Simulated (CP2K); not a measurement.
FeO (Wuestite):

```xyz
2
Lattice="3.0482 0.0000 0.0000 1.5241 2.6398 0.0000 1.5241 0.8799 2.4888" Properties=species:S:1:pos:R:3 pbc="T T T"
Fe    0.0000    0.0000    0.0000
O     3.0482    1.7599    1.2444
```

```yaml
Program: CP2K 2026.2
Task: single point
Functional: PBE
Potentials_or_basis: POTENTIAL_UZH Fe GTH-PBE-q16, O GTH-PBE-q6; TZVP-MOLOPT-PBE-GTH basis
Density_cutoff: 8163 eV
k_mesh: 11 × 11 × 11
Occupations: fermi-dirac, width 0.05 eV
Spin: collinear spin, ferromagnetic start
Starting_moments: "[3.0, 0.0] μB"
```

On this cell: pressure 0.3 GPa; largest force zero by symmetry; net moment 4.00 μB per cell; site moments Fe +3.79; O +0.22 μB.

The same run follows on a disturbed copy (atoms moved at random, drawn with an rms of 0.05 Å):

```
CELL_PARAMETERS angstrom
3.04820 0.00000 0.00000
1.52410 2.63982 0.00000
1.52410 0.87994 2.48884
ATOMIC_POSITIONS crystal
Fe 0.01050 0.99977 0.02106
O 0.51406 0.51299 0.49061
```

Q: What does the disturbed cell give?

A: The energy moves by +5.2 meV/atom; pressure 0.9 GPa; largest force 0.271 eV/Å; net moment 4.00 μB per cell; site moments Fe +3.78; O +0.22 μB.

Forces on the atoms (eV/Å):
```
Fe  -0.062  0.030 -0.262
O    0.041 -0.036  0.260
```

Stress tensor (GPa, compression positive):
```
 1.14 -0.20  0.21
-0.20  0.92 -0.10
 0.21 -0.10  0.56
```

The forces don't sum to zero, so they hold noise of the program's grid.

Caveats: the basis of atomic orbitals isn't converged, which shifts pressures, moduli and gaps; a cell with one magnetic atom can't hold antiferromagnetic order, which such compounds often take.

Timing: of two timed runs behind this (PBE single point; inputs of 2 atoms), the shorter needed 81 s of wall time and the longer 3.6 min, on 2 threads of AMD EPYC 9R45 (Zen 5). Launch command: `OMP_NUM_THREADS=2 cp2k.psmp -i feo_scf.inp -o feo_scf.out`. The hosts were shared with other jobs.
